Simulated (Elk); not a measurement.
## InRh: single point with PBE

The system is InRh.

```
In Rh
1.0
     3.19600    0.00000    0.00000
     0.00000    3.19600    0.00000
     0.00000    0.00000    3.19600
In Rh
1 1
Direct
  0.50000 0.50000 0.50000
  0.00000 0.00000 0.00000
```

| Property | Result |
| --- | --- |
| Program | Elk 11.2.3 (patched build) |
| Task | single point |
| Functional | PBE |
| Potentials or basis | APW+lo |
| rgkmax | 8 |
| k mesh | 8 × 8 × 8 |
| Occupations | fermi-dirac, width 0.05 eV |
| Spin | no spin polarisation |

```yaml
Band_gap_on_the_k_mesh: none (metal or under the smearing width)
Density_of_states_at_the_Fermi_level: 1.39 states/eV per cell
```

Levels at points of the mesh, in eV from the Fermi level:
```
           k point  band 16  band 17  band 18  band 19  band 20  band 21
(0.00, 0.00, 0.00)    -1.25    -1.25    -1.25     4.63     4.63     4.63
(0.50, 0.00, 0.00)    -2.65    -2.65    -1.36     0.03    10.27    10.82
(0.50, 0.50, 0.00)    -2.37    -1.82    -1.82    -0.54     2.92     3.62
(0.50, 0.50, 0.50)    -0.48    -0.48     0.30     4.26     4.26     4.26
```

Wall time 9.5 s on 2 threads of Intel(R) Xeon(R) 6975P-C (Granite Rapids), on a shared host, peak memory 0.09 GiB.

Caveat: some core charge leaks from the spheres.
